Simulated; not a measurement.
Here is a calculation.

input.yaml

```yaml
crystal:
  lattice:
    - [-2.7013235, 2.7013235, 6.02056]
    - [2.7013235, -2.7013235, 6.02056]
    - [2.7013235, 2.7013235, -6.02056]
  atoms:
    - { symbol: Mo, position: [0.5, 0.5, 0.0] }
    - { symbol: Mo, position: [0.25, 0.75, 0.5] }
    - { symbol: Sr, position: [0.0, 0.0, 0.0] }
    - { symbol: Sr, position: [0.75, 0.25, 0.5] }
    - { symbol: O, position: [0.5605, 0.96511, 0.86821] }
    - { symbol: O, position: [0.44229, 0.8105, 0.09539] }
    - { symbol: O, position: [0.0969, 0.69229, 0.13179] }
    - { symbol: O, position: [0.71511, 0.3469, 0.90461] }
    - { symbol: O, position: [0.1895, 0.28489, 0.63179] }
    - { symbol: O, position: [0.30771, 0.4395, 0.40461] }
    - { symbol: O, position: [0.6531, 0.55771, 0.36821] }
    - { symbol: O, position: [0.03489, 0.9031, 0.59539] }
hamiltonian:
  xc: pbe
  pseudopotentials: { kind: paw }
kpoints:
  mp_grid: { grid: [7, 7, 7] }
scf:
  occupations: { method: fermi_dirac, width: 0.05 }
output:
  forces: true
  stress: true
  eigenvalues: true
```

Potentials or basis: built-in PAW.

Command:

```console
$ dft run input.yaml --threads 4 --pin off --max-ram 11264MiB --backend cpu --events-out ev --progress --plain --runs-dir out
```

Q: Predict the band gap on the k mesh.

A: 4.15 eV, direct.

Q: Predict the pressure.

A: 10.9 GPa.

Q: What does it give for the largest force?

A: 2.405 eV/Å.

Forces in eV/Å, atoms in the order of the input:
```
Mo   0.000  0.000  0.000
Mo   0.000  0.000  0.000
Sr   0.000  0.000  0.000
Sr   0.000  0.000  0.000
O    0.932  1.753  1.357
O    1.753 -0.932  1.357
O   -0.932 -1.753  1.357
O   -1.753  0.932  1.357
O   -0.932 -1.753 -1.357
O   -1.753  0.932 -1.357
O    0.932  1.753 -1.357
O    1.753 -0.932 -1.357
```

Caveat: odd divisions of the mesh miss points on the zone boundary, where band edges often lie, so the gap on the mesh can be too wide; the pressure holds a Pulay correction of +0.5 GPa for the finite cutoff; forces of over 1 eV/Å show positions far from the minimum, so gaps and moduli don't describe the material at rest. A k mesh can miss the band edges.

Run time: the PBE single point behind this (12 atoms in its input) needed 6.5 s of wall time on 4 threads of Arm Neoverse V2, with a peak memory of 0.8 GiB. The host was shared with other jobs. The program was a development build.
